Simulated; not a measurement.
# BaCo2As2 (I4/mmm): settings compared

Aim: see how the results for BaCo2As2 move with the level of theory and the settings. Levels: PBE, PBE+D3(BJ), PBE+D4. Tasks: single point, relaxation of cell and atoms.

All numbers are computed with an electronic-structure code; they aren't measurements. Logs are shortened: lines on timing, memory, paths and dates and some standing lists are left out, and cuts for length are marked.

### 1 Starting point

It takes space group I4/mmm (No. 139, tetragonal). Conventional cell: a = 4.002 Å, b = 4.002 Å, c = 12.391 Å, α = 90.00°, β = 90.00°, γ = 90.00°. Ba (site symmetry 4/mmm) has 8 As at 3.43 Å and 8 Co at 3.69 Å as nearest neighbours. Around As (site symmetry 4mm) lie 4 Co at 2.31 Å. Co (site symmetry -4m2) is surrounded by 4 As at 2.31 Å.

The cell is a database's computed one.

### 2 Single point, PBE, collinear spin, ferromagnetic start (strained by -4 %)

Input file input.yaml:

```yaml
crystal:
  lattice:
    - [-2.0009678431, 2.0009678431, 5.9477814021]
    - [2.0009678431, -2.0009678431, 5.9477814021]
    - [2.0009678431, 2.0009678431, -5.9477814021]
  atoms:
    - { symbol: Ba, position: [0.0, 0.0, 0.0] }
    - { symbol: As, position: [0.34291812, 0.34291812, 0.0] }
    - { symbol: As, position: [0.65708188, 0.65708188, 0.0] }
    - { symbol: Co, position: [0.25, 0.75, 0.5], spin: 2.0 }
    - { symbol: Co, position: [0.75, 0.25, 0.5], spin: 2.0 }
hamiltonian:
  xc: pbe
  pseudopotentials: { kind: paw }
magnetization:
  spin_polarized: true
kpoints:
  mp_grid: { grid: [7, 7, 7] }
scf:
  occupations: { method: fermi_dirac, width: 0.05 }
output:
  forces: true
  stress: true
  eigenvalues: true
  write_density: true
  write_potential: true
  elf: true
  volumetric_format: npy
```

Potentials or basis: built-in PAW.

The run is started by

```sh
$ dft run input.yaml --threads 2 --pin off --max-ram 5632MiB --backend cpu --events-out ev --progress --plain --runs-dir out
```

Log:

```text
Warning: RAYON_NUM_THREADS=2 ignored (pool sized by the plan → 2); use --threads N
Engine: dft, aarch64-unknown-linux-gnu
Pseudopotentials: kind: paw
Pseudopotential: Ba, paw, valence charge 10, recommended cutoff 420 eV (normal), Ba.paw
Pseudopotential: As, paw, valence charge 15, recommended cutoff 420 eV (normal), As.paw
Pseudopotential: Co, paw, valence charge 17, recommended cutoff 420 eV (normal), Co.paw
Functional definition: PBE
  parameter kappa = 0.804
  parameter beta = 0.06672455060314922
  exchange = pbe_x(kappa = kappa, mu = beta*pi^2/3)
  correlation = pbe_c(beta = beta)
Crystal: 5 atoms, lattice volume = 95.257 Å³
Basis set: ecut = 420 eV, 1863 PW (Γ), exchange–correlation on 90×90×90 points (8 copies of the dense FFT grid, shifted against one another)
Bands: 47, of which v1, the nominal top of the filled ones, is band 37 counted from 1 (36 counted from 0)
Symmetry: 16 space group operations
Space group: I4/mmm (ITA 139), of the structure as read, at distance tolerance 4.6e-5 Å
Magnetic group: BNS 139.531 (UNI 1191), of the structure as read, at distance tolerance 4.6e-5 Å
k-points: 40 of 343
Non-local potential: Ba, projectors of the file, l = 0: 3, l = 1: 2, l = 2: 2, l = 3: 2
Non-local potential: As, projectors of the file, l = 0: 2, l = 1: 2, l = 2: 3, l = 3: 1
Non-local potential: Co, projectors of the file, l = 0: 3, l = 1: 2, l = 2: 3, l = 3: 1
PAW form: soft (Blöchl's): semilocal exchange-correlation on the pseudo side does not see the compensation charge
PAW one-centre angular grid: Ba, 194 points (default); XC on 64 Gauss nodes
PAW one-centre angular grid: As, 590 points (default); XC on 64 Gauss nodes
PAW one-centre angular grid: Co, 590 points (default); XC on 64 Gauss nodes
Initial density: superposition of atomic densities (chi_scale 0.1, normalization cell, long waves kept (reshape's long-wave potential 0.01 eV rms))
Starting moments: Σ|m| = 4 μB on 2 of 5 sites
Initial wavefunctions: pseudopotential atomic-orbital guess
Functional: x = pbe(κ = 0.804, μ = 0.2195149727645171), c = pbe(β = 0.06672455060314922)
SCF iter   1: F=—  HF=-25915.714178 eV  |F-HF|=—  |Δ(HF+E_count)|=         —  Δρ=7.90e-2 (↑7.90e-2 ↓4.93e-2)  dr2=5.83e0  dr2_m=3.13e0  M=1.848 μB ∫|m|=2.154 μB  β_m=0.30  ethr=3.10e-3  ⟨swp⟩=8.7  Hψ=18212  notcnv=0  defer=13
Mixer restart at iter 1: flushing history
preconditioner: auto → Kerker (q_TF=auto, 2.616 Å⁻¹)  [metal: Δε(μ)=0.005 eV  Ē_g=8.393 eV  σ=0.050 eV  W_gap=0.03  n_scr=32 (ndim 8)  ℏωp=22.8 eV  f_vac=0.000  D(μ)=5.04/eV (n_scr^D=48)]
spin=Collinear: Kerker preconditioning applied to the charge; magnetization (m = ρ↑ − ρ↓) channel mixes plain (no charge-response kernel on spin).
SCF iter   2: F=—  HF=-25915.048753 eV  |F-HF|=—  |Δ(HF+E_count)|=   6.65e-1  Δρ=5.89e-2 (↑4.62e-2 ↓5.89e-2)  dr2=2.34e0  dr2_m=2.17e0  M=1.681 μB ∫|m|=1.930 μB  β_m=0.65  ethr=3.10e-3  ⟨swp⟩=2.9  Hψ=5240  notcnv=0  defer=162
SCF iter   3: F=—  HF=-25917.453624 eV  |F-HF|=—  |Δ(HF+E_count)|=    2.40e0  Δρ=3.94e-2 (↑3.94e-2 ↓1.39e-2)  dr2=6.14e-1  dr2_m=4.70e-1  M=1.321 μB ∫|m|=1.489 μB  β_m=0.71  ethr=3.10e-3  ⟨swp⟩=3.0  Hψ=7784  notcnv=0  defer=162
SCF iter   4: F=—  HF=-25917.243763 eV  |F-HF|=—  |Δ(HF+E_count)|=   2.10e-1  Δρ=1.59e-2 (↑1.52e-2 ↓1.59e-2)  dr2=9.76e-1  dr2_m=8.82e-4  M=1.201 μB ∫|m|=1.286 μB  β_m=0.66  ethr=8.30e-4  ⟨swp⟩=3.0  Hψ=8375  notcnv=0  defer=171
SCF iter   5: F=—  HF=-25917.117539 eV  |F-HF|=—  |Δ(HF+E_count)|=   1.26e-1  Δρ=2.49e-3 (↑1.98e-3 ↓2.49e-3)  dr2=5.91e-2  dr2_m=3.30e-4  M=1.204 μB ∫|m|=1.290 μB  β_m=0.63  ethr=8.30e-4  ⟨swp⟩=2.7  Hψ=5579  notcnv=0  defer=171
SCF iter   6: F=—  HF=-25917.111487 eV  |F-HF|=—  |Δ(HF+E_count)|=   6.05e-3  Δρ=3.96e-3 (↑3.96e-3 ↓2.48e-3)  dr2=2.23e-2  dr2_m=5.82e-4  M=1.202 μB ∫|m|=1.290 μB  β_m=0.82  ethr=7.99e-5  ⟨swp⟩=2.1  Hψ=7709  notcnv=0  defer=169
SCF iter   7: F=—  HF=-25917.115518 eV  |F-HF|=—  |Δ(HF+E_count)|=   4.03e-3  Δρ=1.51e-3 (↑1.43e-3 ↓1.51e-3)  dr2=4.85e-3  dr2_m=2.07e-5  M=1.200 μB ∫|m|=1.287 μB  β_m=0.77  ethr=3.01e-5  ⟨swp⟩=2.2  Hψ=6375  notcnv=0  defer=169
SCF iter   8: F=—  HF=-25917.115487 eV  |F-HF|=—  |Δ(HF+E_count)|=   3.08e-5  Δρ=2.35e-4 (↑2.35e-4 ↓1.67e-4)  dr2=2.79e-4  dr2_m=8.22e-6  M=1.201 μB ∫|m|=1.289 μB  β_m=0.89  ethr=6.55e-6  ⟨swp⟩=2.0  Hψ=6976  notcnv=0  defer=169
SCF iter   9: F=—  HF=-25917.115492 eV  |F-HF|=—  |Δ(HF+E_count)|=   5.38e-6  Δρ=8.25e-5 (↑8.25e-5 ↓7.97e-5)  dr2=4.80e-5  dr2_m=2.46e-6  M=1.201 μB ∫|m|=1.288 μB  β_m=0.94  ethr=3.77e-7  ⟨swp⟩=2.0  Hψ=6107  notcnv=0  defer=169
SCF iter  10: F=—  HF=-25917.115493 eV  |F-HF|=—  |Δ(HF+E_count)|=   9.40e-7  Δρ=6.28e-5 (↑4.84e-5 ↓6.28e-5)  dr2=1.32e-5  dr2_m=5.00e-8  M=1.200 μB ∫|m|=1.288 μB  β_m=0.97  ethr=6.49e-8  ⟨swp⟩=2.0  Hψ=5532  notcnv=0  defer=169
SCF iter  11: F=—  HF=-25917.115493 eV  |F-HF|=—  |Δ(HF+E_count)|=   7.49e-7  Δρ=7.43e-6 (↑5.62e-6 ↓7.43e-6)  dr2=2.52e-7  dr2_m=6.74e-9  M=1.200 μB ∫|m|=1.287 μB  β_m=0.99  ethr=1.78e-8  ⟨swp⟩=2.0  Hψ=4536  notcnv=0  defer=169
SCF iter  12: F=—  HF=-25917.115493 eV  |F-HF|=—  |Δ(HF+E_count)|=   2.91e-8  Δρ=7.88e-6 (↑6.78e-6 ↓7.88e-6)  dr2=1.51e-7  dr2_m=3.37e-10  M=1.200 μB ∫|m|=1.288 μB  β_m=0.95  ethr=3.40e-10  ⟨swp⟩=2.0  Hψ=6691  notcnv=0  defer=169
SCF iter  13: F=—  HF=-25917.115493 eV  |F-HF|=—  |Δ(HF+E_count)|=   1.67e-8  Δρ=8.55e-7 (↑8.55e-7 ↓6.13e-7)  dr2=2.68e-9  dr2_m=6.30e-11  M=1.200 μB ∫|m|=1.288 μB  β_m=0.98  ethr=2.04e-10  ⟨swp⟩=2.0  Hψ=4560  notcnv=0  defer=169
SCF iter  14: F=-25917.115493 eV  HF=-25917.115493 eV  |F-HF|=3.27e-10  |Δ(HF+E_count)|=  2.18e-11  Δρ=3.63e-7 (↑3.63e-7 ↓3.21e-7)  dr2=4.45e-10  dr2_m=8.03e-13  M=1.200 μB ∫|m|=1.288 μB  ethr=3.62e-12  ⟨swp⟩=14.8  Hψ=26412  notcnv=0
SCF 1 converged in 14 iterations: F = -25917.115493 eV  dr2 = 4.45e-10
SCF converged after 14 iterations
Magnetization: 1.2000 μB (37.6000 up, 36.4000 down)
Absolute magnetization: 1.2882 μB (∫|ρ↑−ρ↓|, with the PAW one-centre terms)
Spin contamination: 0.0318 ħ² per cell (⟨S²⟩ above its minimum at these occupations)
Per-site moments (μB) at R_I (Å): [(0.013790758815788779, 1.3988145659884121), (0.001733799242023172, 0.9429564022429501), (0.001733799242023508, 0.9429564022429501), (0.5763007076185299, 0.9429564022429501), (0.5763007076185298, 0.9429564022429501)]
Free energy (F): -25917.115493 eV
Harris-Foulkes:  -25917.115493 eV  (|F-HF|=3.27e-10)
Internal energy: -25917.089108 eV  (E = F + TS)
E sigma→0 (E₀):  -25917.102300 eV
Entropy (-TS):   -0.026384 eV (-5.277 meV/atom)
Fermi energy:    13.414638 eV
--- Per-component energies (eV) ---
  E_band       = -1046.210804
  E_kinetic    = 1292.962075
  E_local      = -13508.095738  (includes V_loc(G=0)·N_el)
  E_nonlocal   = -364.312265
  E_hartree    = 6403.864444
  E_xc         = -647.870194
  E_vxc        = -709.289629  (∫ρ·V_xc dr)
  E_paw        = -11935.742450  (= ΣΔE_a)
  E_vpaw       = -565.203148  (= ΣTr[D̂ρ^β])
  E_aug_tail   = 0.000209  (compensation charges beyond the density's cutoff)
  E_ewald      = -7157.895190
  E_smearing   = -0.026384  (= −TS)
  E_closure    = -0.000000  (closes the sum)
  Σ components = -25917.115493   (vs F -25917.115493, Δ=0.00e0)
--- Forces (eV/Å), atoms counted from 1 ---
  atom   1  Ba    -0.00000000     0.00000000     0.00000000
  atom   2  As     0.00000000     0.00000000     0.88887514
  atom   3  As     0.00000000     0.00000000    -0.88887514
  atom   4  Co     0.00000000     0.00000000     0.00000000
  atom   5  Co    -0.00000000     0.00000000     0.00000000
  max |Σ_I F_I| component: 1.11e-16 eV/Å
--- Stress (GPa, compression-positive) ---
        4.732677       0.000000       0.000000
        0.000000       4.732677       0.000000
        0.000000      -0.000000       6.162203
  P = ⅓ Tr σ = 5.2092 GPa (52.092 kbar)
--- Band table (eV; the first three rows and the last of 80) ---
  k-point 0 ↑: bands = ["-81.7796", "-81.7726", "-45.2571", "-45.2571", "-45.2155", "-45.2155", "-44.8158", "-44.8070", "-22.2346", "-22.2346", "-22.2325", "-22.2325", "-22.2259", "-22.2250", "-22.2247", "-22.2233", "-22.2076", "-22.2041", "-14.4948", "-0.0787", "0.4618", "0.4618", "0.5111", "2.8076", "8.1096", "9.6004", "9.6996", "9.6996", "9.9785", "9.9785", "10.0733", "11.8406", "12.0777", "12.1242", "12.4126", "12.4255", "12.4255", "13.6693", "15.5598", "15.5598", "16.5161", "16.6874", "16.7751", "17.7173", "17.7431", "18.4763", "18.7189"]
  k-point 1 ↑: bands = ["-81.7789", "-81.7732", "-45.2581", "-45.2485", "-45.2243", "-45.2148", "-44.8149", "-44.8078", "-22.2352", "-22.2344", "-22.2336", "-22.2327", "-22.2251", "-22.2251", "-22.2245", "-22.2231", "-22.2073", "-22.2045", "-14.4720", "-0.0032", "0.0357", "0.3342", "1.1318", "2.6407", "8.4065", "9.2545", "9.2740", "9.7042", "9.7912", "10.1380", "10.2907", "11.7592", "11.9549", "12.0223", "12.1273", "12.2120", "12.7543", "13.7317", "14.3626", "15.9231", "16.0273", "17.1860", "17.7284", "17.9629", "18.0399", "18.4487", "18.7368"]
  k-point 2 ↑: bands = ["-81.7774", "-81.7747", "-45.2603", "-45.2441", "-45.2293", "-45.2131", "-44.8129", "-44.8095", "-22.2366", "-22.2360", "-22.2339", "-22.2333", "-22.2252", "-22.2242", "-22.2236", "-22.2227", "-22.2067", "-22.2053", "-14.4217", "-0.2275", "0.0633", "0.2605", "1.7770", "2.3990", "7.8772", "8.0717", "9.7100", "10.0021", "10.0774", "10.1225", "10.5851", "11.3916", "11.7495", "11.8152", "11.8377", "12.0049", "12.8184", "13.4900", "13.6894", "14.7150", "16.5498", "17.1537", "17.3112", "17.4790", "17.9658", "18.6305", "20.2910"]
  k-point 39 ↓: bands = ["-81.0932", "-81.0867", "-44.5079", "-44.5078", "-44.4694", "-44.4693", "-44.3036", "-44.2955", "-22.2352", "-22.2347", "-22.2325", "-22.2321", "-22.2270", "-22.2246", "-22.2230", "-22.2206", "-22.2064", "-22.2033", "-14.4747", "-0.5009", "0.2238", "0.4933", "1.7105", "2.3122", "8.6228", "9.2291", "9.7746", "9.9055", "10.1112", "10.1489", "11.0273", "12.0797", "12.3736", "12.5512", "12.8048", "13.4933", "13.5009", "13.7573", "14.7244", "15.2024", "15.7123", "16.6499", "17.5055", "17.5350", "17.6221", "18.2487", "18.7439"]
```

Wall time 21 s (2 threads of Arm Neoverse V2, shared host); peak memory 0.64 GiB.

Results:

```
Free energy            : -25917.1155 eV
Pressure               : 5.2 GPa
Largest force          : 0.889 eV/Å
Band gap on the k mesh : none (metal or under the smearing width)
Net moment             : 1.20 μB per cell
Absolute moment        : 1.29 μB per cell
Site moments           : Ba +0.01; As +0.00; Co +0.58 μB
```

Forces in eV/Å, atoms in the order of the input:
```
Ba   0.000  0.000  0.000
As   0.000  0.000  0.889
As   0.000  0.000 -0.889
Co   0.000  0.000  0.000
Co   0.000  0.000  0.000
```

Spin-orbit coupling is left out, which matters for the levels of Ba.

### 3 Single point, PBE, collinear spin, ferromagnetic start (strained by -2 %)

input.yaml: that of step 2 with these lines changed.

```diff
@@ -2,5 +2,5 @@
   lattice:
-    - [-2.0009678431, 2.0009678431, 5.9477814021]
-    - [2.0009678431, -2.0009678431, 5.9477814021]
-    - [2.0009678431, 2.0009678431, -5.9477814021]
+    - [-2.0009678431, 2.0009678431, 6.0716935147]
+    - [2.0009678431, -2.0009678431, 6.0716935147]
+    - [2.0009678431, 2.0009678431, -6.0716935147]
   atoms:
```

Potentials or basis: built-in PAW.

The run is started by

```sh
$ dft run input.yaml --threads 2 --pin off --max-ram 5632MiB --backend cpu --events-out ev --progress --plain --runs-dir out
```

It took 23 s on 2 threads of Arm Neoverse V2, shared host; peak memory 0.64 GiB.

Results (log left out):

```
Free energy            : -25917.1773 eV
Pressure               : 3.1 GPa
Largest force          : 0.731 eV/Å
Band gap on the k mesh : none (metal or under the smearing width)
Net moment             : 1.13 μB per cell
Absolute moment        : 1.22 μB per cell
Site moments           : Ba +0.01; As -0.00; Co +0.55 μB
```

Forces in eV/Å, atoms in the order of the input:
```
Ba   0.000  0.000  0.000
As   0.000  0.000  0.731
As   0.000  0.000 -0.731
Co   0.000  0.000  0.000
Co   0.000  0.000  0.000
```

Stress tensor (GPa, compression positive):
```
2.76 0.00 0.00
0.00 2.76 0.00
0.00 0.00 3.86
```

Levels at points of the mesh, in eV from the Fermi level:
Spin up:
```
           k point  band 34  band 35  band 36  band 37  band 38  band 39  band 40  band 41
(0.00, 0.00, 0.00)    -1.23    -0.94    -0.93    -0.93     0.27     2.14     2.14     2.94
```
Spin down:
```
           k point  band 33  band 34  band 35  band 36  band 37  band 38  band 39  band 40
(0.00, 0.00, 0.00)    -0.93    -0.90    -0.58    -0.58     0.15     0.32     2.35     2.35
```

Spin-orbit coupling is left out, which matters for the levels of Ba.

(Continued in part 2 of 3.)
